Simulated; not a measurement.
Molecular dynamics on a 1×1×1 supercell (7 atoms) of Bi2PbSe4 (R-3m), relaxed with r2SCAN+rVV10. Forces come from PBE: constant energy and volume (NVE), velocities drawn at 800 K, steps of 3 fs. Computed, non-magnetic; the trajectory is short and the cell small, so nothing here is a converged average.

```yaml
crystal:
  lattice:
    - [2.0960451578, 1.2101522361, 13.3280936047]
    - [-2.0960451578, 1.2101522361, 13.3280936047]
    - [0.0, -2.4203044721, 13.3280936047]
  atoms:
    - { symbol: Bi, position: [0.5725957992, 0.5725957992, 0.5725957992] }
    - { symbol: Bi, position: [0.4274042008, 0.4274042008, 0.4274042008] }
    - { symbol: Pb, position: [0.0, 0.0, 0.0] }
    - { symbol: Se, position: [0.8679746991, 0.8679746991, 0.8679746991] }
    - { symbol: Se, position: [0.7127644123, 0.7127644123, 0.7127644123] }
    - { symbol: Se, position: [0.2872355877, 0.2872355877, 0.2872355877] }
    - { symbol: Se, position: [0.1320253009, 0.1320253009, 0.1320253009] }
kpoints:
  mp_grid: { grid: [4, 4, 4] }
hamiltonian:
  xc: pbe
scf:
  occupations: { method: fermi_dirac, width: 0.069 }
md:
  ensemble: nve
  temperature: 800
  timestep: 3.0
  n_steps: 20
  initial_velocities: maxwell_boltzmann
  seed: 9173
```

Command: `dft run input.yaml --threads 4 --pin off --max-ram 4608MiB --backend cpu --events-out ev --progress --plain --runs-dir out`.

Task: It ran on 4 threads of Arm Neoverse N1, with other jobs on the host, load about 0.9 per core. About how long did it take, and what peak of host memory did it reach?

Result: About 4 min, with a peak of 0.99 GiB.

```
step  t (fs)  T (K)  free energy F from step 0 (meV/atom)  kinetic energy (meV/atom)  largest force (eV/Å)
   0       0    800                                   0.0                       88.6                  0.11
   1       3    797                                   0.3                       88.3                  0.13
   2       6    790                                   1.1                       87.6                  0.18
   3       9    780                                   2.3                       86.4                  0.25
   4      12    765                                   3.9                       84.8                  0.33
   5      15    747                                   5.9                       82.8                  0.40
   6      18    725                                   8.3                       80.4                  0.48
   7      21    701                                  11.0                       77.6                  0.55
   8      24    673                                  14.1                       74.5                  0.63
   9      27    643                                  17.5                       71.2                  0.70
  10      30    610                                  21.1                       67.6                  0.76
  11      33    576                                  24.9                       63.8                  0.83
  12      36    540                                  28.8                       59.8                  0.89
  13      39    504                                  32.9                       55.8                  0.94
  14      42    467                                  37.0                       51.7                  0.99
  15      45    430                                  41.1                       47.6                  1.03
  16      48    393                                  45.1                       43.6                  1.08
  17      51    358                                  49.0                       39.7                  1.12
  18      54    324                                  52.7                       36.0                  1.15
  19      57    293                                  56.3                       32.4                  1.17
  20      60    263                                  59.5                       29.1                  1.19
```

The temperature goes from 800 K to 263 K in 60 fs. The atoms start on their lattice sites with kinetic energy alone, so much of it first passes into potential energy. The conserved energy stays within 0.04 meV an atom. 

Positions (Å) and forces (eV/Å) at step 20:
```
Bi  -0.077  -0.090  22.965     0.838   0.838  -0.006
Bi  -0.012  -0.013  16.977    -0.079   0.142   0.381
Pb   0.014  -0.164   0.076     0.119   0.686  -0.251
Se   0.134   0.284  34.694    -0.832  -0.665  -0.198
Se  -0.062   0.110  28.483     0.371  -0.451  -0.017
Se   0.121   0.228  11.559    -0.347  -0.517  -0.184
Se   0.005   0.078   5.145    -0.070  -0.034   0.276
```
